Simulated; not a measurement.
# Response of ZnPt3 to small distortions

```
Zn Pt
1.0
     3.89300    0.00000    0.00000
     0.00000    3.89300    0.00000
     0.00000    0.00000    3.89300
Zn Pt
1 3
Direct
  0.00000 0.00000 0.00000
  0.00000 0.50000 0.50000
  0.50000 0.00000 0.50000
  0.50000 0.50000 0.00000
```

Atoms are numbered in the order listed.

The cell comes from COD entry 1522607, which wasn't checked; take it as a given geometry.

Spin–orbit coupling is left out, though it moves levels of the heavy atoms by tenths of an eV or more.

The calculation used DFT, PBEsol, all-electron LAPW, scalar-relativistic.

Settings: a Γ-centred 9×9×9 k mesh, Fermi–Dirac smearing of 0.03 eV, basis error target 1 meV/atom, no spin polarisation.

The unchanged cell is at -3.42 GPa.

In a metal, stresses and small energies carry noise from the k mesh.

x, y and z are the Cartesian axes of the cell as listed; fractional coordinates follow a strain, and an engineering shear is twice the off-diagonal strain component.

**Question.** One change gave: energy change +6 meV/atom; stress change (xx, yy, zz, yz, xz, xy) 0.35, 0.35, 0.35, 1.99, 1.99, 1.99 GPa, compression positive. Which change was it?
A. equal xy, yz and zx engineering shear strains of +2 %
B. equal xy, yz and zx engineering shear strains of +1 %
C. equal xy, yz and zx engineering shear strains of -2 %
D. equal xy, yz and zx engineering shear strains of -1 %

**Answer.** C. For equal xy, yz and zx engineering shear strains of -1 %: energy change +1 meV/atom; stress change (xx, yy, zz, yz, xz, xy) 0.09, 0.09, 0.09, 1.01, 1.01, 1.01 GPa, compression positive. For equal xy, yz and zx engineering shear strains of +1 %: energy change +1 meV/atom; stress change (xx, yy, zz, yz, xz, xy) 0.09, 0.09, 0.09, -1.04, -1.04, -1.04 GPa, compression positive. For equal xy, yz and zx engineering shear strains of +2 %: energy change +6 meV/atom; stress change (xx, yy, zz, yz, xz, xy) 0.35, 0.35, 0.35, -2.11, -2.11, -2.11 GPa, compression positive.

Timing: 5 timed runs behind this (inputs of 4 atoms) needed 2.7 to 4 min of wall time each (median 3.9 min), on one thread of Arm Neoverse V1 or Arm Neoverse V2. Launch command: `dft run input.yaml --threads 1 --pin off --max-ram 4096MiB --backend cpu --events-out ev --progress --plain --runs-dir out`. The hosts were shared with other jobs. The program was a development build.
